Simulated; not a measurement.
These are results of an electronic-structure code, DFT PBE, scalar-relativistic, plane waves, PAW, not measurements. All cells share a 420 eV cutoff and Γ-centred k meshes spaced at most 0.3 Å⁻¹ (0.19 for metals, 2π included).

These are static lattice energies at zero pressure. Larger cells and other orderings weren't all tried, so the list isn't exhaustive. The k mesh leaves about 4 meV/atom of noise in metals. No run is spin-polarised.

7 distinct structures were compared, and only named types are asked about.

Q: Which is lower for NbC, the caesium chloride or the nickel arsenide (C on Ni sites) structure, and by how much?

A: The nickel arsenide (C on Ni sites) structure, by 830 meV/atom. It takes 11.3 Å³/atom against 10.9.

Q: Which is lower for NbC, the tungsten carbide or the caesium chloride structure, and by how much?

A: The tungsten carbide structure, by 514 meV/atom. It takes 11.6 Å³/atom against 10.9.

Q: Which is lower for NbC, the tungsten carbide or the rock salt structure, and by how much?

A: The rock salt structure, by 418 meV/atom. It takes 11.3 Å³/atom against 11.6.

Cost: 7 runs of about 11 core-minutes in all, on Arm Neoverse V1 (shared hosts).